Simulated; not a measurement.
# Two runs on BeSe

The cell comes from COD entry 9008837, which wasn't checked; take it as a given geometry. It differs from other determinations.

First run: DFT, PBE, all-electron LAPW, scalar-relativistic.

Command: `dft run input.yaml --threads 1 --pin off --max-ram 2048MiB --backend cpu --events-out ev --progress --plain --runs-dir out` The run took 6.1 s on 1 thread of Arm Neoverse V1, with other jobs on the host, peak memory 0.22 GiB.

```yaml
crystal:
  lattice:
    - [0.0, 2.535, 2.535]
    - [2.535, 0.0, 2.535]
    - [2.535, 2.535, 0.0]
  atoms:
    - { symbol: Be, position: [0.0, 0.0, 0.0] }
    - { symbol: Se, position: [0.75, 0.75, 0.75] }
kpoints:
  mp_grid: { grid: [10, 10, 10] }
scf:
  occupations: { method: fermi_dirac, width: 0.02 }
hamiltonian:
  xc: pbe
  pseudopotentials: { kind: all_electron, lapw: { basis_error: 0.001 } }
output:
  forces: true
  stress: true
  eigenvalues: true
basis:
  ecutwfc: 90
```

Result: converged; pressure 7.10 GPa; gap on the k mesh 2.55 eV; 6 SCF iterations.

The input is then changed:

```diff
@@ -8,5 +8,5 @@
     - { symbol: Se, position: [0.75, 0.75, 0.75] }
 kpoints:
-  mp_grid: { grid: [10, 10, 10] }
+  mp_grid: { grid: [10, 10, 10], shift: [0.5, 0.5, 0.5] }
 scf:
   occupations: { method: fermi_dirac, width: 0.02 }
```

Task: Predict the outcome of the changed run.

Result: It converged; energy at zero smearing -1.3 meV/atom from the first run; pressure 7.08 GPa; gap on the k mesh 2.71 eV (the mesh can miss the band edges); 6 SCF iterations.

The results part of its log:

```
SCF 1 converged in 6 iterations: F = -66528.902700 eV  dr2 = 7.03e-8
the basis misses lapw.basis_error, or isn't shown to meet it; the report's basis errors tell why
SCF converged after 6 iterations
Free energy (F): -66528.902700 eV
Harris-Foulkes:  -66528.902700 eV  (|F-HF|=3.90e-8)
Internal energy: -66528.902700 eV  (E = F + TS)
E sigma→0 (E₀):  -66528.902700 eV
Fermi energy:    9.440299 eV
--- Per-component energies (eV) ---
  E_band       = -1775.758336
  E_kinetic    = 68097.421312
  E_xc         = -2475.937734
  E_electrostatic = -132150.386277  (all electrons and nuclei)
  E_smearing   = -0.000000  (= −TS)
  E_closure    = 0.000000  (closes the sum)
  E_atoms      = -66520.352722  (free atoms, spherical and without spin; not in F)
  Σ components = -66528.902700   (vs F -66528.902700, Δ=0.00e0)
  Basis errors (estimates in eV, not in F): energy 1.2e-1 per atom: plane waves 1.2e-1 (9.7e-2 summed), levels above the bands 4.0e-186, relativity 1.2e-7, radial functions 3.7e-5, core shells 5.7e-11; eigenvalues (radial functions only) 1.2e-6; not estimated: angular momenta, meshes, grids; target (lapw.basis_error) 1.0e-3, missed at the typed basis.ecutwfc; muffin-tin radii Be 0.906 Å, Se 1.290 Å
--- Forces (eV/Å), atoms counted from 1 ---
  atom   1  Be     0.00016262     0.00016262     0.00016262
  atom   2  Se    -0.00016238    -0.00016238    -0.00016238
  max |Σ_I F_I| component: 2.39e-7 eV/Å
--- Stress (GPa, compression-positive) ---
        7.082185      -0.004160      -0.004160
       -0.004160       7.082185      -0.004160
       -0.004160      -0.004160       7.082185
  P = ⅓ Tr σ = 7.0822 GPa (70.822 kbar)
--- Band table (eV; the first three rows and the last of 110) ---
  k-point 0: bands = ["-198.9163", "-138.3849", "-138.3849", "-138.3849", "-91.5981", "-38.6068", "-38.6068", "-38.6068", "-38.5952", "-38.5952", "-5.9443", "7.8536", "8.0884", "8.0884", "12.8755", "13.2406", "13.2406", "13.4041"]
  k-point 1: bands = ["-198.9163", "-138.3850", "-138.3850", "-138.3849", "-91.5988", "-38.6066", "-38.6065", "-38.6064", "-38.5984", "-38.5963", "-5.8050", "6.8441", "7.6602", "8.0190", "12.9728", "13.3952", "13.6534", "14.5005"]
  k-point 2: bands = ["-198.9163", "-138.3850", "-138.3850", "-138.3849", "-91.5986", "-38.6063", "-38.6056", "-38.6056", "-38.5982", "-38.5977", "-5.4787", "5.1407", "7.2616", "7.7133", "12.9389", "13.8516", "14.1889", "16.1611"]
  k-point 109: bands = ["-198.9163", "-138.3849", "-138.3849", "-138.3849", "-91.5961", "-38.6044", "-38.6036", "-38.6029", "-38.5969", "-38.5958", "-4.4604", "2.2640", "6.3819", "6.8492", "13.0486", "14.1292", "14.5541", "18.5340"]
```
